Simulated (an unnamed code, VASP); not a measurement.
**Two plane-wave programs on ZnS (Wurtzite-2H)**

```
CELL_PARAMETERS angstrom
3.81100 0.00000 0.00000
-1.90550 3.30042 0.00000
0.00000 0.00000 6.23400
ATOMIC_POSITIONS crystal
Zn 0.66667 0.33333 0.50000
Zn 0.33333 0.66667 0.00000
S 0.66667 0.33333 0.88500
S 0.33333 0.66667 0.38500
```

Alike in both runs: task relaxation of cell and atoms; functional PBE; k mesh 8 × 8 × 5; occupations fermi-dirac, width 0.05 eV; no spin polarisation.

```csv
,VASP,unnamed code
version,VASP 6.6.1,unnamed code
potentials or method,"VASP PAW PBE potentials, release 54 (Zn, S)",unnamed-code PAW
plane-wave cutoff (eV),580,420
valence electrons in the cell,36,36
```

|  | VASP | unnamed code | unnamed code less VASP |
| --- | --- | --- | --- |
| relaxed volume (Å³/atom) | 20.24 | 20.19 | -0.055 |
| relaxed cell length with the largest relative difference (Å) | 6.312 | 6.304 | -0.0080 |
| energy change over the relaxation (meV/atom) | -10 | -9 | +0.6 |

Caveats: odd divisions of the mesh miss points on the zone boundary, where band edges often lie, so the gap on the mesh can be too wide (unnamed code); the plane-wave basis is chosen anew once the cell has moved, so the energies of steps on either side of that aren't comparable (unnamed code). PBE gaps usually lie below the measured ones, often by a third to a half. Zero-point motion and thermal expansion aren't in these numbers. PBE usually gives volumes a little too large and moduli too small.

How long it took:

|  | VASP | unnamed code |
| --- | --- | --- |
| wall time | not given | 21 s |
| run on | 1 core | 2 threads |
| processor | Intel Xeon 6975P-C (Granite Rapids) | Intel Xeon at 2.5 GHz (Skylake/Cascade Lake) |
| launch command | `mpirun -np 1 vasp_std > vasp.out` | `dft run input.yaml --threads 2 --pin off --max-ram 5632MiB --backend cpu --events-out ev --progress --plain --runs-dir out` |

Each time is that of a single run on a host shared with other jobs, which can slow it. The unnamed code's time covers its whole relaxation, of 5 steps. The unnamed code was a development build. These times show the scale of the cost.
